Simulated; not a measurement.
**GaS: properties of a relaxed candidate**

Aim: for this structure of GaS, compute bands, density of states and charges, tighten the relaxation, compute its phonons and get its elastic tensor.

Method: DFT PBE, scalar-relativistic, plane waves, PAW.

**What was measured.**

“Vapor-liquid-solid growth of highly-mismatched semiconductor nanowires with high-fidelity van der Waals layer stacking”, 2022, arxiv:2211.03366 quotes, for a bulk crystal of GaS at 77 K: band gap 3.05 eV (direct).

How close the calculation comes is told below.

## Step 1: Starting point

Symmetry: P6_3/mmc, No. 194, hexagonal system. Conventional cell: a = 3.630 Å, b = 3.630 Å, c = 17.775 Å, α = 90.00°, β = 90.00°, γ = 120.00°. Ga (site symmetry 3m) is surrounded by 3 S at 2.36 Å and 1 Ga at 2.47 Å. S (site symmetry 3m) has 3 Ga at 2.36 Å in its first shell of neighbours.

Structure file:

```
CELL_PARAMETERS angstrom
3.63004 0.00000 0.00000
-1.81502 3.14371 0.00000
0.00000 0.00000 17.77546
ATOMIC_POSITIONS crystal
Ga 0.33333 0.66667 0.18048
Ga 0.66667 0.33333 0.68048
Ga 0.33333 0.66667 0.31952
Ga 0.66667 0.33333 0.81952
S 0.33333 0.66667 0.61957
S 0.66667 0.33333 0.11957
S 0.33333 0.66667 0.88043
S 0.66667 0.33333 0.38043
```

At a tolerance of 0.02 Å it has space group P6_3/mmc (No. 194); it has 25.36 Å³/atom, an uncorrected energy of -0.66 eV/atom over the elements.

## Step 2: Electronic structure at the relaxed geometry

File input.yaml:

```yaml
crystal:
  lattice:
    - [3.6300396068, -2.9e-09, 0.0]
    - [-1.8150198009, 3.1437065177, 0.0]
    - [0.0, 0.0, 17.7754647076]
  atoms:
    - { symbol: Ga, position: [0.3333333333, 0.6666666667, 0.1804787465] }
    - { symbol: Ga, position: [0.6666666667, 0.3333333333, 0.6804787465] }
    - { symbol: Ga, position: [0.3333333333, 0.6666666667, 0.3195212535] }
    - { symbol: Ga, position: [0.6666666667, 0.3333333333, 0.8195212535] }
    - { symbol: S, position: [0.3333333333, 0.6666666667, 0.6195654752] }
    - { symbol: S, position: [0.6666666667, 0.3333333333, 0.1195654752] }
    - { symbol: S, position: [0.3333333333, 0.6666666667, 0.8804345248] }
    - { symbol: S, position: [0.6666666667, 0.3333333333, 0.3804345248] }
basis:
  ecutwfc: 420
kpoints:
  mp_grid: { grid: [12, 12, 2] }
  band_path:
    path:
      - [[0.0, 0.0, 0.0], [0.5, 0.0, 0.0], [0.33333333, 0.33333333, 0.0], [0.0, 0.0, 0.0], [0.0, 0.0, 0.5], [0.5, 0.0, 0.5], [0.33333333, 0.33333333, 0.5], [0.0, 0.0, 0.5]]
      - [[0.5, 0.0, 0.5], [0.5, 0.0, 0.0]]
      - [[0.33333333, 0.33333333, 0.5], [0.33333333, 0.33333333, 0.0]]
    npoints: 14
hamiltonian:
  xc: pbe
scf:
  occupations: { method: gaussian, width: 0.02 }
  n_extra_bands: 20
output:
  forces: true
  stress: true
  eigenvalues: true
  populations: true
  dos: { projected: true, de: 0.02, nscf_kmesh: { grid: [18, 18, 3] } }
  bader: true
  write_density: true
  write_potential: true
  elf: true
  volumetric_format: npy
```

Run with:

```console
$ dft run input.yaml --threads 1 --pin off --max-ram 2560MiB --backend cpu --events-out ev --progress --plain --runs-dir out
```

The log of the run:

```text
Warning: RAYON_NUM_THREADS=1 ignored (pool sized by the plan → 1); use --threads N
scf.n_extra_bands = 20 over 38 filled bands (N_el = 76.0): the run solves 58 bands
Engine: dft, x86_64-unknown-linux-gnu
Pseudopotentials: kind: paw
Pseudopotential: Ga, paw, valence charge 13, recommended cutoff 420 eV (normal), Ga.paw
Pseudopotential: S, paw, valence charge 6, recommended cutoff 420 eV (normal), S.paw
Functional definition: PBE
  parameter kappa = 0.804
  parameter beta = 0.06672455060314922
  exchange = pbe_x(kappa = kappa, mu = beta*pi^2/3)
  correlation = pbe_c(beta = beta)
Crystal: 8 atoms, lattice volume = 202.850 Å³
Basis set: ecut = 420 eV, 3923 PW (Γ), exchange–correlation on 50×50×240 points (8 copies of the dense FFT grid, shifted against one another)
Bands: 58, of which v1, the nominal top of the filled ones, is band 38 counted from 1 (37 counted from 0)
Symmetry: 24 space group operations
Space group: P63/mmc (ITA 194), of the structure as read, at distance tolerance 5.9e-5 Å
k-points: 38 of 288
Non-local potential: Ga, projectors of the file, l = 0: 2, l = 1: 2, l = 2: 3, l = 3: 1
Non-local potential: S, projectors of the file, l = 0: 2, l = 1: 2, l = 2: 2
PAW form: soft (Blöchl's): semilocal exchange-correlation on the pseudo side does not see the compensation charge
PAW one-centre angular grid: Ga, 590 points (default); XC on 64 Gauss nodes
PAW one-centre angular grid: S, 110 points (default); XC on 64 Gauss nodes
Initial density: superposition of atomic densities (neutral atoms: chi_scale 0, normalization atom), corrected by the library's trained network
Initial wavefunctions: pseudopotential atomic-orbital guess
Functional: x = pbe(κ = 0.804, μ = 0.2195149727645171), c = pbe(β = 0.06672455060314922)
SCF iter   1: F=—  HF=-18745.603892 eV  |F-HF|=—  |Δ(HF+E_count)|=         —  Δρ=1.45e-3  dr2=5.69e-3  ethr=1.77e-3  ⟨swp⟩=6.0  Hψ=9206  notcnv=0  defer=102
preconditioner: auto → Resta (q_TF=auto, 2.316 Å⁻¹)  ε∞=2.9  [insulator: Δε(μ)=2.014 eV  Ē_g=16.357 eV  σ=0.020 eV  W_gap=1.00  n_scr=54 (ndim 8)  ℏωp=22.7 eV  f_vac=0.175  D(μ)=0.00/eV (n_scr^D=0)  ε∞_Penn≈2.9]
SCF iter   2: F=—  HF=-18745.601356 eV  |F-HF|=—  |Δ(HF+E_count)|=   2.54e-3  Δρ=8.16e-4  dr2=1.12e-3  ethr=7.49e-6  ⟨swp⟩=2.0  Hψ=4100  notcnv=0  defer=590
SCF iter   3: F=—  HF=-18745.601796 eV  |F-HF|=—  |Δ(HF+E_count)|=   4.40e-4  Δρ=2.76e-4  dr2=1.16e-4  ethr=1.47e-6  ⟨swp⟩=2.0  Hψ=3101  notcnv=0  defer=590
SCF iter   4: F=—  HF=-18745.601774 eV  |F-HF|=—  |Δ(HF+E_count)|=   2.26e-5  Δρ=9.04e-5  dr2=1.69e-5  ethr=1.52e-7  ⟨swp⟩=2.0  Hψ=3052  notcnv=0  defer=590
SCF iter   5: F=—  HF=-18745.601816 eV  |F-HF|=—  |Δ(HF+E_count)|=   4.17e-5  Δρ=3.76e-5  dr2=3.88e-6  ethr=2.23e-8  ⟨swp⟩=3.0  Hψ=3012  notcnv=0  defer=590
SCF iter   6: F=—  HF=-18745.601819 eV  |F-HF|=—  |Δ(HF+E_count)|=   3.71e-6  Δρ=1.12e-5  dr2=3.86e-7  ethr=5.11e-9  ⟨swp⟩=2.0  Hψ=3052  notcnv=0  defer=590
SCF iter   7: F=-18745.601820 eV  HF=-18745.601820 eV  |F-HF|=4.86e-8  |Δ(HF+E_count)|=   4.42e-7  Δρ=3.75e-6  dr2=3.46e-8  ethr=1.32e-10  ⟨swp⟩=16.0  Hψ=17990  notcnv=0
SCF 1 converged in 7 iterations: F = -18745.601820 eV  dr2 = 3.46e-8
NSCF: frozen V_eff on 129 k-points
NSCF: frozen V_eff on 74 k-points
SCF converged after 7 iterations
Free energy (F): -18745.601820 eV
Harris-Foulkes:  -18745.601820 eV  (|F-HF|=4.86e-8)
Internal energy: -18745.601820 eV  (E = F + TS)
E sigma→0 (E₀):  -18745.601820 eV
Fermi energy:    5.102793 eV
--- Per-component energies (eV) ---
  E_band       = -447.092925
  E_kinetic    = 885.296375
  E_local      = -12211.662051  (includes V_loc(G=0)·N_el)
  E_nonlocal   = 1815.278688
  E_hartree    = 5655.368171
  E_xc         = -661.927126
  E_vxc        = -577.785612  (∫ρ·V_xc dr)
  E_paw        = -10359.027653  (= ΣΔE_a)
  E_vpaw       = -1668.951200  (= ΣTr[D̂ρ^β])
  E_aug_tail   = -0.000429  (compensation charges beyond the density's cutoff)
  E_ewald      = -3868.927796
  E_smearing   = -0.000000  (= −TS)
  E_closure    = -0.000000  (closes the sum)
  Σ components = -18745.601820   (vs F -18745.601820, Δ=0.00e0)
--- Forces (eV/Å), atoms counted from 1 ---
  atom   1  Ga     0.00000000    -0.00000000    -0.00001190
  atom   2  Ga    -0.00000000     0.00000000    -0.00001190
  atom   3  Ga     0.00000000    -0.00000000     0.00001190
  atom   4  Ga    -0.00000000     0.00000000     0.00001190
  atom   5  S      0.00000000    -0.00000000     0.00002298
  atom   6  S     -0.00000000     0.00000000     0.00002298
  atom   7  S      0.00000000    -0.00000000    -0.00002298
  atom   8  S     -0.00000000     0.00000000    -0.00002298
  max |Σ_I F_I| component: 3.24e-17 eV/Å
--- Stress (GPa, compression-positive) ---
       -0.007953      -0.000000       0.000000
        0.000000      -0.007953       0.000000
        0.000000       0.000000       0.001572
  P = ⅓ Tr σ = -0.0048 GPa (-0.048 kbar)
--- Band table (eV; the first three rows and the last of 38) ---
  k-point 0: bands = ["-10.3652", "-10.3649", "-10.2467", "-10.2467", "-10.2467", "-10.2467", "-10.1964", "-10.1964", "-10.1964", "-10.1964", "-10.1683", "-10.1683", "-10.1683", "-10.1683", "-10.0890", "-10.0876", "-10.0240", "-10.0240", "-10.0239", "-10.0239", "-9.3753", "-9.3564", "-9.0919", "-9.0713", "-2.0700", "-1.9907", "0.5061", "0.7823", "2.9761", "2.9761", "2.9846", "2.9846", "3.0718", "3.0718", "3.0807", "3.0807", "3.5583", "4.0590", "6.1148", "6.4457", "7.3544", "7.3696", "9.1408", "9.1408", "9.1536", "9.1536", "10.3441", "10.3441", "10.3601", "10.3688", "10.3688", "10.8655", "11.1915", "12.0315", "13.7896", "14.0869", "14.1964", "14.1964"]
  k-point 1: bands = ["-10.3651", "-10.3651", "-10.2467", "-10.2467", "-10.2467", "-10.2467", "-10.1964", "-10.1964", "-10.1964", "-10.1964", "-10.1683", "-10.1683", "-10.1683", "-10.1683", "-10.0883", "-10.0883", "-10.0239", "-10.0239", "-10.0239", "-10.0239", "-9.3662", "-9.3662", "-9.0813", "-9.0813", "-2.0315", "-2.0315", "0.6393", "0.6393", "2.9801", "2.9801", "2.9801", "2.9801", "3.0764", "3.0764", "3.0764", "3.0764", "3.8010", "3.8010", "6.2947", "6.2947", "7.3618", "7.3618", "9.1472", "9.1472", "9.1472", "9.1472", "10.3565", "10.3565", "10.3565", "10.3565", "10.5188", "10.5188", "11.6909", "11.6909", "13.9569", "13.9569", "14.2575", "14.2575"]
  k-point 2: bands = ["-10.3698", "-10.3695", "-10.2638", "-10.2635", "-10.2444", "-10.2443", "-10.2329", "-10.2323", "-10.1924", "-10.1924", "-10.1704", "-10.1704", "-10.1669", "-10.1669", "-10.0757", "-10.0750", "-10.0245", "-10.0244", "-10.0116", "-10.0116", "-9.2845", "-9.2662", "-9.0143", "-8.9939", "-2.0216", "-1.9468", "0.5196", "0.7639", "2.4667", "2.5063", "2.5903", "2.6393", "2.8678", "2.8775", "2.9757", "2.9860", "3.6682", "4.0905", "6.5343", "6.8200", "7.7260", "7.7445", "8.7960", "8.8735", "9.2740", "9.2845", "9.9891", "10.1566", "10.5530", "10.5767", "10.6298", "10.9210", "11.2207", "11.8959", "13.3958", "13.8058", "14.0646", "14.1630"]
  k-point 37: bands = ["-10.4965", "-10.4965", "-10.4358", "-10.4358", "-10.2934", "-10.2934", "-10.2478", "-10.2478", "-10.1734", "-10.1734", "-10.1509", "-10.1509", "-10.1444", "-10.1444", "-10.0561", "-10.0561", "-10.0523", "-10.0523", "-9.9041", "-9.9041", "-7.5167", "-7.5167", "-7.4234", "-7.4234", "-2.6396", "-2.6396", "-1.7558", "-1.7558", "-0.1820", "-0.1820", "0.1991", "0.1991", "1.7254", "1.7254", "2.3289", "2.3289", "2.5678", "2.5678", "6.6687", "6.6687", "7.6502", "7.6502", "8.8707", "8.8707", "9.6870", "9.6870", "10.9935", "10.9935", "11.9867", "11.9867", "12.3515", "12.3515", "12.4477", "12.4477", "13.2442", "13.2442", "13.6585", "13.6585"]
--- Löwdin populations: 8 sites ---
  site symbol       q [e]
     0     Ga     12.8328
     1     Ga     12.8328
     2     Ga     12.8328
     3     Ga     12.8328
     4      S      6.0953
     5      S      6.0953
     6      S      6.0953
     7      S      6.0953
  spilling = 0.003784 (of n_electrons = 76.000000)
--- Bader charges: 8 sites ---
  site symbol  charge [e]  shift [e]
     0     Ga      0.8190     0.0023
     1     Ga      0.8190     0.0023
     2     Ga      0.8190     0.0023
     3     Ga      0.8190     0.0023
     4      S     -0.8190     0.0023
     5      S     -0.8190     0.0023
     6      S     -0.8190     0.0023
     7      S     -0.8190     0.0023
  estimated error of the sums over rays = 1.8e-4 e
```

Wall time 4.9 min (1 thread of AMD EPYC (Zen 3), shared host); peak memory 1 GiB.

Site by site:

```
atom  Löwdin electrons  Bader charge (e)  Bader volume (Å³)
 Ga1             12.83             +0.82               16.5
 Ga2             12.83             +0.82               16.5
 Ga3             12.83             +0.82               16.5
 Ga4             12.83             +0.82               16.5
  S5              6.10             -0.82               30.6
  S6              6.10             -0.82               30.6
  S7              6.10             -0.82               30.6
  S8              6.10             -0.82               30.6
```

The Löwdin counts miss 0.29 of the 76 electrons, which the atomic orbitals do not span, so they are no charges.

bands.tsv at the labelled points (eV, zero at the valence-band top; the bands nearest the gap):

| point | band 35 | band 36 | band 37 | band 38 | band 39 | band 40 | band 41 | band 42 |
| --- | --- | --- | --- | --- | --- | --- | --- | --- |
| Γ | -1.01 | -1.01 | -0.54 | -0.04 | 2.02 | 2.35 | 3.26 | 3.28 |
| M | -2.07 | -1.96 | -1.42 | -1.33 | 2.22 | 2.36 | 2.38 | 2.56 |
| K | -1.75 | -1.75 | -1.54 | -1.54 | 2.52 | 2.64 | 3.57 | 3.57 |
| Γ | -1.01 | -1.01 | -0.54 | -0.04 | 2.02 | 2.35 | 3.26 | 3.28 |
| A | -1.02 | -1.02 | -0.29 | -0.29 | 2.20 | 2.20 | 3.27 | 3.27 |
| L | -2.01 | -2.01 | -1.38 | -1.38 | 2.29 | 2.29 | 2.47 | 2.47 |
| H | -1.77 | -1.77 | -1.53 | -1.53 | 2.58 | 2.58 | 3.56 | 3.56 |
| A | -1.02 | -1.02 | -0.29 | -0.29 | 2.20 | 2.20 | 3.27 | 3.27 |
| L | -2.01 | -2.01 | -1.38 | -1.38 | 2.29 | 2.29 | 2.47 | 2.47 |
| M | -2.07 | -1.96 | -1.42 | -1.33 | 2.22 | 2.36 | 2.38 | 2.56 |
| H | -1.77 | -1.77 | -1.53 | -1.53 | 2.58 | 2.58 | 3.56 | 3.56 |
| K | -1.75 | -1.75 | -1.54 | -1.54 | 2.52 | 2.64 | 3.57 | 3.57 |

Highest filled and lowest empty level along the path:

```
distance (1/Å)  highest filled (eV)  lowest empty (eV)
          0.00                -0.04               2.02
          0.29                -0.01               2.91
          0.57                -0.37               2.64
          0.86                -1.14               2.24
          1.08                -1.33               2.31
          1.25                -1.33               2.71
          1.41                -1.40               2.67
          1.58                -1.54               2.52
          1.91                -0.88               3.06
          2.24                -0.18               3.55
          2.57                 0.00               2.44
          2.76                -0.04               2.03
          2.81                -0.09               2.06
          2.86                -0.18               2.13
          2.91                -0.29               2.20
          3.19                -0.18               3.01
          3.48                -0.42               2.73
          3.76                -1.18               2.32
          3.99                -1.37               2.37
          4.15                -1.37               2.74
          4.32                -1.43               2.71
          4.48                -1.53               2.58
          4.81                -0.90               3.09
          5.14                -0.26               3.54
          5.47                -0.22               2.59
          5.65                -1.37               2.28
          5.70                -1.35               2.25
          5.75                -1.34               2.23
          5.80                -1.33               2.22
          5.84                -1.53               2.56
          5.89                -1.53               2.54
          5.94                -1.53               2.52
          5.99                -1.54               2.52
```

Counts of states by energy window (eV from the valence-band top), total and by projection:

```
from  to  total  Ga 4s  Ga 4p  S 3p
  -6  -5   2.94   0.98   0.44  1.30
  -5  -4   1.04   0.24   0.14  0.56
  -4  -3   4.80   0.32   1.32  2.93
  -3  -2   7.46   0.14   1.41  5.71
  -2  -1   5.74   0.20   1.12  4.28
  -1   0   2.48   0.22   0.57  1.61
   0   1   0.03   0.00   0.00  0.02
   1   2   0.00   0.00   0.00  0.00
   2   3   3.46   0.62   1.29  1.04
   3   4   4.54   1.60   1.04  1.40
   4   5   4.09   0.17   2.30  0.59
   5   6   7.32   0.33   4.02  1.25
   6   7   2.68   0.12   1.20  0.26
   7   8   5.57   0.11   2.04  0.40
```

A further 52 or so states lie below the table's range.

Density in a lattice plane of the grid's cell (edges 3.63 and 17.78 Å, at 0.333 of the third edge), which holds Ga and S.

Ten even steps from '0' (-0.01 e/Å³) to '9' (13.79 e/Å³):
```
000000
000000
000020
000090
000000
000090
000020
000000
000000
000000
000000
000000
000000
000000
000000
000000
000000
000000
000000
000000
```
Columns run along the first of these edges and rows up along the second, over one cell in 6 and 20 even steps from the bottom left corner. Atoms in the plane (fractional): Ga at (0.67, 0.68), Ga at (0.67, 0.82), S at (0.67, 0.12), S at (0.67, 0.38).

ELF in the same plane.

Ten even steps from ' ' (0.00) to '@' (0.90):
```
--++--      
**%%**::..::
**##++::..::
::..::::  ::
--  --######
::..::::  ::
**##++::..::
**%%**::..::
--++--      
            
--  --%%@@@@
**  **@@++@@
**::++@@**@@
::::::--==--
--**--      
::::::--==--
**::++@@**@@
**  **@@++@@
--  --%%@@%%
            
```
Columns run along the first of these edges and rows up along the second, over one cell in 6 and 20 even steps from the bottom left corner. Atoms in the plane (fractional): Ga at (0.67, 0.68), Ga at (0.67, 0.82), S at (0.67, 0.12), S at (0.67, 0.38).

Both are smooth fields of the valence electrons: close to the nuclei they are not physical.

Outside the cores ELF peaks at 0.95 beside S, off the lines to its neighbours, 0.9 Å from S; 0.88 on the S–Ga line, 0.8 Å from S; 0.74 between the atoms, 1.3 Å from Ga.

[end of part 1 of 3]
